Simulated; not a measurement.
# Elastic constants of ZnPt: input and output

Theory: DFT PBEsol, scalar-relativistic, plane waves, PAW.

Launched with:
```bash
dft run input.yaml --threads 1 --pin off --max-ram 3072MiB --backend cpu --events-out ev --progress --plain --runs-dir out
```

Input (bare energies are in eV):
```yaml
crystal:
  lattice:
    - [2.8325398806, 0.0, 0.0]
    - [0.0, 2.8325398806, 0.0]
    - [0.0, 0.0, 3.4802373571]
  atoms:
    - { symbol: Zn, position: [0.5, 0.5, 0.5] }
    - { symbol: Pt, position: [0.0, 0.0, 0.0] }
basis:
  ecutwfc: 420
kpoints:
  mp_grid: { grid: [14, 14, 12] }
hamiltonian:
  xc: pbesol
scf:
  occupations: { method: fermi_dirac, width: 0.15 }
output:
  forces: true
  stress: true
  eigenvalues: true
elastic:
  mode: relaxed_ion
  amplitude: 0.005
```

From the output:
```
--- Elastic constants: 4 strain directions × 4 members + reference (group order 16) ---
  dense FFT box of the reference and of every strained cell: 20×20×24
  strains applied: 11, 33, 23, 12; error gains: componentwise 1.00 (the most a stress slope's error grows in a printed constant), spectral 1.41 (1 for all six strains in a standard setting)
  C = ∂σ_k/∂η_j (tension-positive GPa; Voigt order 11 22 33 23 13 12):
       339.047    110.520    172.454      0.000      0.000     -0.000
       110.520    339.047    172.454      0.000      0.000     -0.000
       172.523    172.523    240.115      0.000      0.000     -0.000
         0.000      0.000      0.000     89.585      0.000      0.000
         0.000      0.000      0.000      0.000     89.585      0.000
        -0.000     -0.000     -0.000      0.000      0.000     60.961
  reference stress σ⁰ (GPa):      0.001      0.001      0.000     -0.000     -0.000     -0.000
  C* (energy form; C + prestress term) asymmetry max|C*_kj − C*_jk| = 6.858e-2 GPa — a small one proves nothing (zero by symmetry where the batch's group is 432, −43m or m−3m); a large one is finite-difference/SCF noise where every solve ...
  moduli (Voigt/Reuss/Hill, GPa): K = 203.25/201.98/202.61   G = 78.87/68.82/73.85   E = 197.54   ν = 0.338
  mechanically stable: yes (min eigenvalue of sym C = 60.96 GPa)
  strain η (Voigt 11):  stress-route row diagonal C_11 = 339.05 GPa, energy-path curvature d²(F+E_count+ΔE)/dδ²/Ω₀ = 339.00 GPa
    cells at ±δ against ±2δ: C11 339.18 and 339.57 GPa, apart by 0.12 % of the column's largest entry
         δ    σ_11 (GPa) F (eV) n_scf n_hpsi n_pw
    -1.000e-2      -3.5711      -15665.8793088       8  159661    556   relax 0 steps, max|allowed force component| 1.10e-29 eV/Å
    -5.000e-3      -1.7392      -15665.8816108       5  140989    556   relax 0 steps, max|allowed force component| 3.94e-31 eV/Å
     5.000e-3       1.6526      -15665.8816376       5  142689    560   relax 0 steps, max|allowed force component| 2.76e-30 eV/Å
     1.000e-2       3.2203      -15665.8795076       7  144669    568   relax 0 steps, max|allowed force component| 8.20e-29 eV/Å
  strain η (Voigt 33):  stress-route row diagonal C_33 = 240.11 GPa, energy-path curvature d²(F+E_count+ΔE)/dδ²/Ω₀ = 240.17 GPa
    cells at ±δ against ±2δ: C33 240.16 and 240.30 GPa, apart by 0.06 % of the column's largest entry
         δ    σ_33 (GPa) F (eV) n_scf n_hpsi n_pw
    -1.000e-2      -2.4642      -15665.8802393       9  108369    554   relax 0 steps, max|allowed force component| 1.58e-30 eV/Å
    -5.000e-3      -1.2162      -15665.8818376       5   85783    556   relax 0 steps, max|allowed force component| 1.41e-29 eV/Å
     5.000e-3       1.1855      -15665.8818418       5   80316    564   relax 0 steps, max|allowed force component| 3.25e-30 eV/Å
     1.000e-2       2.3417      -15665.8803058       7   94336    568   relax 0 steps, max|allowed force component| 1.97e-31 eV/Å
  strain η (Voigt 23):  stress-route row diagonal C_44 = 89.58 GPa, energy-path curvature d²(F+E_count+ΔE)/dδ²/Ω₀ = 89.59 GPa
    cells at ±δ against ±2δ: C44 89.59 and 89.59 GPa, apart by 0.00 % of the column's largest entry
         δ    σ_23 (GPa) F (eV) n_scf n_hpsi n_pw
    -1.000e-2      -0.8959      -15665.8815862       8  250355    558   relax 0 steps, max|allowed force component| 0.00e0 eV/Å
    -5.000e-3      -0.4479      -15665.8821698       5  239082    558   relax 0 steps, max|allowed force component| 0.00e0 eV/Å
     5.000e-3       0.4479      -15665.8821698       5  235625    558   relax 0 steps, max|allowed force component| 0.00e0 eV/Å
     1.000e-2       0.8959      -15665.8815862       6  201713    558   relax 0 steps, max|allowed force component| 0.00e0 eV/Å
  strain η (Voigt 12):  stress-route row diagonal C_66 = 60.96 GPa, energy-path curvature d²(F+E_count+ΔE)/dδ²/Ω₀ = 60.97 GPa
    cells at ±δ against ±2δ: C66 60.97 and 61.00 GPa, apart by 0.05 % of the column's largest entry
         δ    σ_12 (GPa) F (eV) n_scf n_hpsi n_pw
    -1.000e-2      -0.6100      -15665.8818359       7  134598    558   relax 0 steps, max|allowed force component| 5.21e-29 eV/Å
    -5.000e-3      -0.3049      -15665.8822333       5  135731    560   relax 0 steps, max|allowed force component| 1.04e-28 eV/Å
     5.000e-3       0.3049      -15665.8822333       5  133761    560   relax 0 steps, max|allowed force component| 5.52e-29 eV/Å
     1.000e-2       0.6100      -15665.8818359       6  115452    558   relax 0 steps, max|allowed force component| 7.65e-29 eV/Å
```

The run took 2.6 min on 1 thread of Arm Neoverse V2, on a shared host, peak memory 0.62 GiB.

In a metal, frequencies and elastic constants depend on the k mesh and the smearing, soft modes and shear constants most. Spin–orbit coupling is left out, which can shift energies with elements as heavy as these.